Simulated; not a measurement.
**TaRu: stress in a strained cell**

Aim: deform TaRu (equal xy, yz and zx engineering shear strains of -2 %) and compute stress, forces and field gradients with LAPW, PAW and all-electron datasets made for the crystal.

Method: DFT LDA, scalar-relativistic.

### 1 The starting structure

Symmetry: P4/mmm, No. 123, tetragonal system. Conventional cell: a = 3.053 Å, b = 3.053 Å, c = 3.389 Å, α = 90.00°, β = 90.00°, γ = 90.00°. Around Ta (site symmetry 4/mmm) lie 8 Ru at 2.74 Å and 4 Ta at 3.05 Å. Ru (site symmetry 4/mmm) has 8 Ta at 2.74 Å and 4 Ru at 3.05 Å as nearest neighbours.

Structure file:

```
Ta Ru
1.0
     3.05300    0.00000    0.00000
     0.00000    3.05300    0.00000
     0.00000    0.00000    3.38900
Ta Ru
1 1
Direct
  0.50000 0.50000 0.50000
  0.00000 0.00000 0.00000
```

Atoms are numbered in the order of the input: Ta1, Ru2.

### 2 The deformed structure

Space group P4/mmm before, C2/m after.

### 3 All-electron LAPW

input.yaml reads:

```yaml
crystal:
  lattice:
    - [3.053, -0.03053, -0.03053]
    - [-0.03053, 3.053, -0.03053]
    - [-0.03389, -0.03389, 3.389]
  atoms:
    - { symbol: Ta, position: [0.5, 0.5, 0.5] }
    - { symbol: Ru, position: [0.0, 0.0, 0.0] }
kpoints:
  mp_grid: { grid: [11, 11, 10] }
  band_path:
    path:
      - [0.0, 0.0, 0.0]
      - [-0.5, 0.5, 0.0]
      - [-0.5, 0.5, 0.5]
      - [0.0, 0.0, 0.5]
      - [0.0, 0.0, 0.0]
      - [-0.5, 0.0, 0.5]
      - [0.0, 0.0, 0.0]
      - [-0.5, 0.0, 0.0]
    npoints: 5
scf:
  occupations: { method: fermi_dirac, width: 0.05 }
hamiltonian:
  xc: lda
  pseudopotentials: { kind: all_electron, lapw: { basis_error: 0.0005 } }
output:
  forces: true
  stress: true
  eigenvalues: true
```

On the command line:

```bash
> dft run input.yaml --threads 1 --pin off --max-ram 3072MiB --backend cpu --events-out ev --progress --plain --runs-dir out
```

Standard output, shortened:

```text
LAPW: plane waves up to 9.012 Å⁻¹, error target 5.0e-4 eV per atom; small_component_spin mean_spin; Ru in spheres of 1.308 Å, 32 of its electrons in bands, Dirac shells []; Ta in spheres of 1.382 Å, 43 of its electrons in bands, Dirac shells []
[...]
Pseudopotentials: kind: all_electron
Pseudopotential: Ta, LAPW, valence charge 43, Koelling and Harmon's equation, gaussian nucleus
Pseudopotential: Ru, LAPW, valence charge 32, Koelling and Harmon's equation, gaussian nucleus
Functional definition: SPW92
[...]
Crystal: 2 atoms, lattice volume = 31.579 Å³
Basis set: ecut = 309.42160888958455 eV, 391 PW (Γ), exchange–correlation at level 2
Bands: 45, of which v1, the nominal top of the filled ones, is band 38 counted from 1 (37 counted from 0)
Symmetry: 4 space group operations
Space group: C2/m (ITA 12), of the structure as read, at distance tolerance 3.2e-5 Å
k-points: 336 of 1210
[...]
SCF iter   1: F=—  HF=-547496.086069 eV  |F-HF|=—  |Δ(HF+E_count)|=         —  Δρ=5.85e-2  dr2=1.11e0  ethr=1.48e-3  ⟨swp⟩=2.0  Hψ=90238  notcnv=0
[...]
the basis was enlarged: its passes take 452.1 KiB over the memory plan, 1 of 1 planned eigensolver slots
[...]
SCF iter  12: F=-547495.083651 eV  HF=-547495.083651 eV  |F-HF|=4.28e-8  |Δ(HF+E_count)|=   1.29e-8  Δρ=8.92e-6  dr2=4.48e-8  ethr=4.09e-10  ⟨swp⟩=2.0  Hψ=44695  notcnv=0
[...]
NSCF: frozen V_eff on 36 k-points
SCF converged after 12 iterations
Free energy (F): -547495.083651 eV
[...]
E sigma→0 (E₀):  -547495.074154 eV
Entropy (-TS):   -0.018994 eV (-9.497 meV/atom)
Fermi energy:    25.589022 eV
[...]
--- Forces (eV/Å), atoms counted from 1 ---
  atom   1  Ta    -0.00000000     0.00000000     0.00000000
  atom   2  Ru     0.00000000    -0.00000000     0.00000000
[...]
--- Stress (GPa, compression-positive) ---
      -10.592038       1.364277       1.182059
        1.364277     -10.592038       1.182059
        1.182059       1.182059      -9.083963
  P = ⅓ Tr σ = -10.0893 GPa (-100.893 kbar)
--- Band table (eV; the first three rows and the last of 336) ---
[...]
```

Run time: 2.9 min. Hardware: 1 thread of Intel Xeon Platinum 8488C (Sapphire Rapids), shared host; peak memory 1.4 GiB.

In short: pressure -10.09 GPa; no gap.

### 4 PAW on the default files

input.yaml reads:

```yaml
crystal:
  lattice:
    - [3.053, -0.03053, -0.03053]
    - [-0.03053, 3.053, -0.03053]
    - [-0.03389, -0.03389, 3.389]
  atoms:
    - { symbol: Ta, position: [0.5, 0.5, 0.5] }
    - { symbol: Ru, position: [0.0, 0.0, 0.0] }
kpoints:
  mp_grid: { grid: [11, 11, 10] }
scf:
  occupations: { method: fermi_dirac, width: 0.05 }
hamiltonian:
  xc: lda
  pseudopotentials: { kind: paw }
output:
  forces: true
  stress: true
  eigenvalues: true
  efg: { contact_densities: true }
  write_density: true
  write_potential: true
  elf: true
  volumetric_format: npy
```

On the command line:

```bash
> dft run input.yaml --threads 1 --pin off --max-ram 3072MiB --backend cpu --events-out ev --progress --plain --runs-dir out
```

Standard output, shortened:

```text
Ru, Ta: output.efg is read without spin–orbit coupling, which moves field gradients at and beside such atoms by some per cent and up to a factor of two; PAW files take it under magnetization.noncollinear and magnetization.spin_orbit
[...]
Pseudopotentials: kind: paw
Pseudopotential: Ta, paw, valence charge 13, recommended cutoff 420 eV (normal)
Pseudopotential: Ru, paw, valence charge 16, recommended cutoff 420 eV (normal)
[... 1 set-up line as earlier in the session ...]
[...]
Crystal: 2 atoms, lattice volume = 31.579 Å³
Basis set: ecut = 420 eV, 625 PW (Γ)
Bands: 19, of which v1, the nominal top of the filled ones, is band 15 counted from 1 (14 counted from 0)
[... 2 set-up lines as earlier in the session ...]
k-points: 336 of 1210
[...]
  atom   2  Ru    -0.00000000    -0.00000000     0.00000000
[...]
--- Stress (GPa, compression-positive) ---
      -10.711350       1.359855       1.179246
        1.359855     -10.711350       1.179246
        1.179245       1.179245      -9.237848
  P = ⅓ Tr σ = -10.2202 GPa (-102.202 kbar)
--- PAW observables at the nuclei: V_zz in 10²¹ V/m², potentials from the cell's mean, atoms counted from 1 ---
  atom   1  Ta V_zz =    +1.741442   η = 0.3464   by run symmetry: allowed
            electrostatic potential = -14501.563864 V   contact ρ = 8123785.717351 e/Å³
  atom   2  Ru V_zz =    +2.244098   η = 0.0581   by run symmetry: allowed
            electrostatic potential = -6805.604556 V   contact ρ = 716487.383824 e/Å³
--- Band table (eV; the first three rows and the last of 336) ---
  k-point 0: bands = ["-51.6748", "-47.2440", "-21.7497", "-21.6787", "-21.6785", "-13.6700", "-13.5340", "-13.5269", "12.4592", "15.2612", "15.4756", "18.5797", "18.8583", "19.6244", "21.5559", "22.8902", "25.3099", "25.3749", "25.7786"]
[...]
```

Run time: 13 s. Hardware: 1 thread of Intel Xeon Platinum 8488C (Sapphire Rapids), shared host; peak memory 0.54 GiB.

Result: pressure -10.22 GPa; no gap; Vzz Ta1 1.74 (η = 0.35), Ru2 2.24 (η = 0.06) (10²¹ V/m²).

The fields are shown in the conventional cell of this run's space group, carried over from its grid by interpolation.

Density in a lattice plane of the grid's cell (edges 4.27 and 3.39 Å, at 0.000 of the third edge), which holds Ta and Ru.

Ten even steps from '0' (0.20 e/Å³) to '9' (10.12 e/Å³):
```
997420000000000000012579
765310000000000000001356
332100000000000000000123
110000000001110000000001
000000000112222100000000
000000001234443210000000
000000001344344310000000
000000002343234320000000
000000001344344310000000
000000001234443210000000
000000000122221100000000
110000000001110000000001
332100000000000000000123
765310000000000000001356
997521000000000000002479
998521000000000000012589
```
Columns run along the first of these edges and rows up along the second, over one cell in 24 and 16 even steps from the bottom left corner. Atoms in the plane (fractional): Ta at (0.50, 0.50), Ru at (0.00, 0.00).

ELF in the same plane.

Ten even steps from '0' (0.02) to '9' (0.71):
```
469975344443334444458986
889864444322122344457898
887654433222222233445678
554444332345655333344445
333344324689998743344333
333443236998789974234433
344432248984248985223444
444432258961016985223444
344432258984248984223444
333443247998789963234433
333344334789998642344333
554444333355654323344445
887654433222222233445678
889875444322122344446898
468985444443334444357996
148985334554445543358984
```
Columns run along the first of these edges and rows up along the second, over one cell in 24 and 16 even steps from the bottom left corner. Atoms in the plane (fractional): Ta at (0.50, 0.50), Ru at (0.00, 0.00).

Both are smooth fields of the valence electrons: close to the nuclei they are not physical.

The highest ELF values outside the cores: 0.46 between the atoms, 1.7 Å from Ru.

### 5 Datasets made for this crystal

input.yaml, as its differences from that of step 4:

```diff
@@ -14,3 +14,3 @@
   xc: lda
-  pseudopotentials: { kind: paw }
+  pseudopotentials: { kind: all_electron, datasets: crystal }
 output:
@@ -20,5 +20 @@
   efg: { contact_densities: true }
-  write_density: true
-  write_potential: true
-  elf: true
-  volumetric_format: npy
```

On the command line:

```bash
> dft run input.yaml --threads 1 --pin off --max-ram 3072MiB --backend cpu --events-out ev --progress --plain --runs-dir out
```

Standard output, shortened:

```text
[...]
band count auto-derived: 21 (N_el = 29.0; filled up to band 15; 19 by the electrons, moments and atoms)
Ru, Ta: output.efg is read without spin–orbit coupling, which moves field gradients at and beside such atoms by some per cent and up to a factor of two; PAW files take it under magnetization.noncollinear and magnetization.spin_orbit
[...]
[... 1 set-up line as earlier in the session ...]
Pseudopotential: Ta, paw, valence charge 27, recommended cutoff 260 eV (normal), Koelling and Harmon's equation, gaussian nucleus
Pseudopotential: Ru, paw, valence charge 16, recommended cutoff 260 eV (normal), Koelling and Harmon's equation, gaussian nucleus
[... 1 set-up line as earlier in the session ...]
[...]
Crystal: 2 atoms, lattice volume = 31.579 Å³
Basis set: ecut = 260 eV, 293 PW (Γ)
Bands: 21, of which v1, the nominal top of the filled ones, is band 15 counted from 1 (14 counted from 0)
[...]
--- Stress (GPa, compression-positive) ---
      -10.593260       1.364388       1.181979
        1.364388     -10.593260       1.181979
        1.181979       1.181979      -9.083876
  P = ⅓ Tr σ = -10.0901 GPa (-100.901 kbar)
  It holds what live shells' own plane waves past their cutoff add
--- PAW observables at the nuclei: V_zz in 10²¹ V/m², potentials from the cell's mean, atoms counted from 1 ---
  atom   1  Ta V_zz =    +1.672930   η = 0.3747   by run symmetry: allowed
            electrostatic potential = -14495.591994 V   contact ρ = 8119653.484236 e/Å³
  atom   2  Ru V_zz =    +2.301188   η = 0.0590   by run symmetry: allowed
            electrostatic potential = -6801.744457 V   contact ρ = 716507.120163 e/Å³
--- Band table (eV; the first three rows and the last of 336) ---
  k-point 0: bands = ["-47.1626", "-42.7560", "-17.2439", "-17.1738", "-17.1732", "-9.1867", "-9.0518", "-9.0447", "16.9435", "19.7461", "19.9605", "23.0646", "23.3431", "24.1094", "26.0427", "27.3776", "29.7966", "29.8621", "30.2662"]
[...]
```

Run time: 2 min. Hardware: 1 thread of Intel Xeon Platinum 8488C (Sapphire Rapids), shared host; peak memory 1.7 GiB.

Read from it: pressure -10.09 GPa; no gap; Vzz Ta1 1.67 (η = 0.37), Ru2 2.30 (η = 0.06) (10²¹ V/m²).

### 6 Stress and forces compared

Stress (GPa, compression positive):

| method | xx | yy | zz | yz | xz | xy |
| --- | --- | --- | --- | --- | --- | --- |
| LAPW | -10.59 | -10.59 | -9.08 | 1.18 | 1.18 | 1.36 |
| PAW | -10.71 | -10.71 | -9.24 | 1.18 | 1.18 | 1.36 |
| crystal datasets | -10.59 | -10.59 | -9.08 | 1.18 | 1.18 | 1.36 |

| method | pressure (GPa) | Vzz Ta1 (10²¹ V/m²) | Vzz Ru2 (10²¹ V/m²) | SCF cycles, all passes |
| --- | --- | --- | --- | --- |
| LAPW | -10.09 | – | – | 12 |
| PAW | -10.22 | 1.74 | 2.24 | 6 |
| crystal datasets | -10.09 | 1.67 | 2.30 | 10 |

### 7 Summary of results

| quantity | value |
| --- | --- |
| pressure | LAPW -10.09, PAW -10.22, crystal datasets -10.09 GPa |
| largest shear or deviatoric stress (LAPW) | 1.36 GPa |

In words: The largest part of the stress beyond the pressure is 1.36 GPa in size, in the xy component; the atoms are carried along and not relaxed. No run of the undeformed cell stands beside it, so the pressure holds what the given cell had before the change. PAW: stress within 0.15 GPa of LAPW. Crystal datasets: stress within 0.01 GPa of LAPW. Spin-orbit coupling is left out, though the cell holds Ta; in elements this heavy it can shift bands and gaps by tenths of an eV.
